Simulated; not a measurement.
Crystal: GdSi2Rh2.

```xyz
5
Lattice="-2.0271 2.0271 5.0064 2.0271 -2.0271 5.0064 2.0271 2.0271 -5.0064" Properties=species:S:1:pos:R:3 pbc="T T T"
Gd    0.0000    0.0000    0.0000
Rh    2.0271    0.0000    2.5032
Rh    0.0000    2.0271    2.5032
Si    0.0000    0.0000    3.7735
Si    0.0000    0.0000    6.2393
```

The cell is a database's computed one.

Base run:

```yaml
Program: an electronic-structure code
Functional: PBE
Potentials_or_basis: built-in PAW
Cutoff: "420 eV (not typed: the program's choice for these potentials)"
k_mesh: 9 × 9 × 9
Occupations: gaussian, width 0.014 eV
Spin: collinear spin, ferromagnetic start
Starting_moments: "[7.0, 0.6, 0.6, 0.0, 0.0] μB"
```

Its results: band gap on the k mesh none (metal or under the smearing width); pressure 2.3 GPa; net moment 7.16 μB per cell; site moments Gd +6.99; Rh +0.03; Si -0.00 μB; largest force 0.155 eV/Å.

Problem. The run is repeated on the same cell with these changes: functional from PBE to RPBE; occupations from gaussian, width 0.014 eV to fermi-dirac, width 0.05 eV. What comes out?

Solution. Band gap on the k mesh none (metal or under the smearing width); pressure 5.3 GPa; net moment 7.12 μB per cell; site moments Gd +6.98; Rh +0.02; Si -0.00 μB; largest force 0.249 eV/Å.

Caveats: spin-orbit coupling is left out, which moves the levels of the heavy elements; without U or exact exchange the f levels are misplaced, which can close gaps and shift moments and volumes; the PAW data sets come from PBE, with cores solved anew for the run's functional, which leaves a small shift of forces and pressure (some runs).

Wall-clock times with 5 atoms in the input: PBE single point, 11 s on 2 threads of Intel Xeon 6975P-C (Granite Rapids); RPBE band structure, 37 s on 2 threads of Intel Xeon Platinum 8259CL (Skylake/Cascade Lake). Launch command: `dft run input.yaml --threads 2 --pin off --max-ram 5632MiB --backend cpu --events-out ev --progress --plain --runs-dir out`. This isn't a like-for-like benchmark. The hosts were shared with other jobs. The program was a development build.
